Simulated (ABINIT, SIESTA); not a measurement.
This is a calculation of NbRu for SIESTA 5.4.2. 

Contents of NbRu.fdf:

```
SystemName                      NbRu
SystemLabel                     NbRu
NumberOfSpecies                 2
NumberOfAtoms                   2
%block ChemicalSpeciesLabel
  1  44 Ru
  2  41 Nb
%endblock ChemicalSpeciesLabel

LatticeConstant                 1.0 Ang
%block LatticeVectors
     3.1840000000     0.0000000000     0.0000000000
     0.0000000000     3.1840000000     0.0000000000
     0.0000000000     0.0000000000     3.1840000000
%endblock LatticeVectors
AtomicCoordinatesFormat         Fractional
%block AtomicCoordinatesAndAtomicSpecies
     0.5000000000     0.5000000000     0.5000000000  1  Ru
     0.0000000000     0.0000000000     0.0000000000  2  Nb
%endblock AtomicCoordinatesAndAtomicSpecies

%block kgrid.MonkhorstPack
    8   0   0  0.0
    0   8   0  0.0
    0   0   8  0.0
%endblock kgrid.MonkhorstPack
XC.Functional                   GGA
XC.Authors                      PBEsol
PAO.BasisSize                   DZP
PAO.EnergyShift                 0.003 Ry
Mesh.Cutoff                     800 Ry
OccupationFunction              FD
ElectronicTemperature           0.05 eV
MaxSCFIterations                120
SCF.MustConverge                false
SCF.Mixer.Method                Pulay
SCF.Mixer.Weight                0.25
SCF.Mixer.History               8
SCF.DM.Tolerance                5.0e-05
SCF.H.Tolerance                 1.0e-03 eV
WriteForces                     true
Charge.Mulliken                 end
%block PAO.Basis
  Ru 5
  n=4 0 2
    3.003 0.000
  n=5 0 2
    8.548 0.000
  n=4 1 2
    3.442 0.000
  n=5 1 1
    8.548
  n=4 2 2
    5.925 0.000
  Nb 5
  n=4 0 2
    3.366 0.000
  n=5 0 2
    9.113 0.000
  n=4 1 2
    3.905 0.000
  n=5 1 1
    9.113
  n=4 2 2
    7.312 0.000
%endblock PAO.Basis
```

Potentials or basis: PseudoDojo 0.4 standard (PBEsol files), converted to PSML, two zetas on semicore shells, DZP (energy shift 0.003 Ry; two zetas on semicore shells).

Run with:

```bash
$ siesta NbRu.fdf > NbRu.out 2>&1
```

Task: Set up the same calculation for ABINIT 10.8.3 (patched build). Potentials or basis there: PseudoDojo NC SR PBEsol v0.4.1 standard, cutoff 1143 eV.

Result: As run (cutoffs and basis follow the program's own potentials, and thresholds, step limits or extra output files can differ):

File run.abi:

```
pp_dirpath "./"
pseudos "Ru.upf, Nb.upf"

acell 3*1.0
rprim
     6.0168879808     0.0000000000     0.0000000000
     0.0000000000     6.0168879808     0.0000000000
     0.0000000000     0.0000000000     6.0168879808
ntypat 2
znucl 44 41
natom 2
typat 1 2
xred
     0.5000000000     0.5000000000     0.5000000000
     0.0000000000     0.0000000000     0.0000000000

ecut 1142.878222 eV

kptopt 1
ngkpt 8 8 8
nshiftk 1
shiftk 0.0 0.0 0.0

ixc -116133

nband 19
occopt 3
tsmear 0.00183747

nstep 100
tolvrs 1.0e-10

iomode 3
prtwf 0
prtden 0
prteig 0
prtebands 0
enunit 2
```

Potentials or basis: PseudoDojo NC SR PBEsol v0.4.1 standard.

The run is started by

```bash
$ abinit run.abi > log 2>&1
```

Both were run:

|  | SIESTA | ABINIT |
| --- | --- | --- |
| Pressure | -7.4 GPa | -9.4 GPa |

Pressure is positive in compression.

Wall time of the runs with 2 atoms in the input: PBEsol single point in ABINIT, 54 s on one thread of Arm Neoverse V2. The hosts were shared with other jobs, which can slow a run.
